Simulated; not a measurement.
BeCo: how the free axis answers a strain

BeCo, Pm-3m, a = 2.566 Å. The structure is a COD entry; whether it is the stable form wasn't checked. The program: PBEsol, PAW, 420 eV, Γ-centred 20×20×20 mesh on 2 atoms, Gaussian smearing 0.10 eV; collinear spin, largest moment 0.4 μB. Series: uniaxial strain along a, with b, c and atoms relaxed; x is the strain in per cent. y is the change of c in per cent of 2.566 Å.

| x (%) | y (%) |
| --- | --- |
| -3.0 | 0.95 |
| -2.0 | 0.62 |
| -1.0 | 0.30 |
| 0.0 | 0.00 |
| 1.0 | -0.31 |
| 2.0 | -0.61 |
| 3.0 | ? |

Question: Fit y = c1 x + c2 x² to the other rows, say what c1 measures, and predict the missing y.

Answer: Least squares on the rows shown. y = −0.3085 x + 0.002184 x². So −c1 = 0.308 is Poisson's ratio for this pair of axes. At x = 3.0 the fit asked for gives -0.91 %. The run gave -0.90 %, so the fit is 0.01 % too low, within twice the rms miss on the fitted rows (0.006 %).

Time and hardware: 7 of the runs behind this (inputs of 2 atoms) took 17 s to 2 min of wall time each (median 1.8 min), on one thread of Arm Neoverse V1 or Arm Neoverse V2. The hosts were shared with other jobs. The program was a development build.
